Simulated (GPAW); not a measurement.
Write an ASE script for GPAW 26.7.0 that does the following.

- Task: relaxation of cell and atoms
- Functional: PBEsol
- Dispersion: D3(BJ)
- Potentials or basis: PAW data sets generated in the run's folder for this functional
- Cutoff: 600 eV
- Basis: pw
- k mesh: 12 × 12 × 12
- Occupations: fermi-dirac, width 0.05 eV
- Spin: no spin polarisation
- Maxiter: 150
- Optimizer: BFGS
- Fmax: 0.02 eV/Å
- Max steps: 60
- Convergence: density=1e-05 forces=0.0001

Rh:

```
Rh
1.0
     0.00000    1.89785    1.89785
     1.89785    0.00000    1.89785
     1.89785    1.89785    0.00000
Rh
1
Direct
  0.00000 0.00000 0.00000
```

One way to write it, as run:

run.py

```python
from ase import Atoms
from ase.calculators.mixing import SumCalculator
from ase.filters import FrechetCellFilter
from ase.io import write
from ase.optimize import BFGS
from dftd3.ase import DFTD3
from gpaw import GPAW, PW, setup_paths

setup_paths.insert(0, '.')

atoms = Atoms(['Rh'],
              cell=[[0.0, 1.89785, 1.89785],
                    [1.89785, 0.0, 1.89785],
                    [1.89785, 1.89785, 0.0]],
              scaled_positions=[[0.0, 0.0, 0.0]],
              pbc=True)

calc = GPAW(mode=PW(600),
            xc='PBEsol',
            kpts={'size': (12, 12, 12), 'gamma': True},
            occupations={'name': 'fermi-dirac', 'width': 0.05},
            nbands=16,
            convergence={'density': 1e-05, 'forces': 0.0001},
            maxiter=150,
            txt='gpaw.txt')
atoms.calc = SumCalculator([calc, DFTD3(method='pbesol', damping='d3bj')])
opt = BFGS(FrechetCellFilter(atoms), trajectory='relax.traj', logfile='-')
done = opt.run(fmax=0.02, steps=60)
calc.write('gs.gpw')
write('result.traj', atoms)
print('Converged:', done)
print('Cell:', atoms.cell.cellpar().round(4))
print('Volume:', round(atoms.get_volume(), 4))
print(atoms.get_scaled_positions().round(5))
```

Potentials or basis: PAW data sets generated in the run's folder for this functional, pw.

Launch:

```sh
$ gpaw-setup -f PBEsol Rh
$ OMP_NUM_THREADS=1 python run.py
```

It gave:

- Relaxed volume: 13.27 Å³/atom
- Relaxed cell: a = 2.658 Å, b = 2.658 Å, c = 2.658 Å, α = 60.00°, β = 60.00°, γ = 60.00°
- Space group after relaxing (to 0.05 Å): Fm-3m (No. 225)
- Energy gained by relaxing: 11.3 meV/atom
- Ionic steps: 3
- Pressure after relaxing: 0.0 GPa
- Band gap on the k mesh: none (metal or under the smearing width)
- Dispersion energy per atom: -0.630 eV

Caveat: the real-space grid changes only in steps as the cell moves; pairwise dispersion overbinds metals, which lowers pressure and volume.

Run time: 35 s on 1 thread of Intel(R) Xeon(R) Platinum 8488C (Sapphire Rapids), on a shared host, peak memory 0.17 GiB.
